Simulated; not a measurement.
## ZnCr₂Se₄ — experiment and calculation at the nuclei

Cell of run 1: a Materials Project structure (computed, not necessarily an observed phase).

Space group Fd-3m:1 (No. 227); a = 10.5417 Å.

| site | Wyckoff | site symmetry | x | y | z |
| --- | --- | --- | --- | --- | --- |
| Zn | 8a | -43m | 0.5000 | 0.5000 | 0.0000 |
| Cr | 16d | .-3m | 0.1250 | 0.1250 | 0.6250 |
| Se | 32e | .3m | 0.6346 | 0.3654 | 0.1346 |

One atom of each set is listed; the run and its k-mesh use a cell of 14 atoms with edges of 7.45, 7.45, 7.45 Å.

All runs are DFT with the program (plane waves and PAW, scalar-relativistic unless spin–orbit coupling is named, Γ-centred meshes, Fermi–Dirac smearing) in this cell. Start moments of run 1 (μB): 3 on each Cr, none on the rest.

Run 1: PBE, parallel start moments, atoms as given; 420 eV, 8×8×8 k-points, smearing 0.05 eV.
Run 2: PBE, parallel start moments, atoms relaxed; 420 eV, 8×8×8 k-points, smearing 0.05 eV.
Run 3: r2SCAN, parallel start moments, at the relaxed atoms; 500 eV, 8×8×8 k-points, smearing 0.05 eV.
Run 4: LDA, parallel start moments, at the relaxed atoms; 420 eV, 8×8×8 k-points, smearing 0.05 eV.

Relaxed positions (PBE, cell held):

Zn (0.5000, 0.5000, 0.0000)
Cr (0.1250, 0.1250, 0.6250)
Se (0.6354, 0.3646, 0.1354)

The calculated hyperfine field is the Fermi-contact term alone, at zero temperature.

**Question.** Give hyperfine field at Cr for each run, and set them against experiment.

**Answer.** 

| quantity | unit | measured | run 1 | run 2 | run 3 | run 4 |
| --- | --- | --- | --- | --- | --- | --- |
| hyperfine field at Cr | T | 18.3 | 4.0 | 3.8 | 0.1 | 4.2 |

For the hyperfine field at Cr, the closest is run 4 (-77 %), the farthest run 3 (-99 %).

**Where the measured values come from.**

“Interactions in the bond-frustrated helimagnet ZnCr2Se4 investigated by NMR”, 2019, pmc:6851387 reports, for a powder: hyperfine field at Cr 18.3 T. On the hyperfine field at Cr: converted from NMR frequency; temperature not stated; slightly below the field implied by the 46 MHz centre frequency extrapolated to 0 K.

The cell is a computed one and can differ from the measured cell by some per cent in volume. The runs hold the atoms at rest, while the measurements include thermal motion; fields measured at finite temperature lie below their saturation values, and semilocal functionals underestimate core polarisation.

Semilocal functionals can leave a metal where correlation in the d or f shell opens a gap in the real compound, and that would change the values at and beside Cr. The magnetic order is the one that the run reached from its start moments, not necessarily the measured one. For runs 1, 2, 3, 4: All moments are parallel here, as the start or the cell imposes; many such compounds order antiparallel, where fields and spin densities carried over to other atoms largely cancel. In run 3 the program didn't check the stability of the electronic state in full, so a lower one may lie near. In runs 1, 2, 4 there is no gap above 0.1 eV, so the gradients can move by 10 % or more with the k-mesh. The cell isn't the equilibrium one in run 4 (calculated pressure -6 GPa), and the entry's cell may itself be off.

Timing: 4 timed runs behind this (inputs of 14 atoms) took 74 s to 2.3 min of wall time each, on 4 threads of Intel Xeon Platinum 8259CL (Skylake/Cascade Lake). Launch command: `dft run input.yaml --threads 4 --pin off --max-ram 8192MiB --backend cpu --events-out ev --progress --plain --runs-dir out`. The hosts were shared, so the times are rough. The program was a development build.
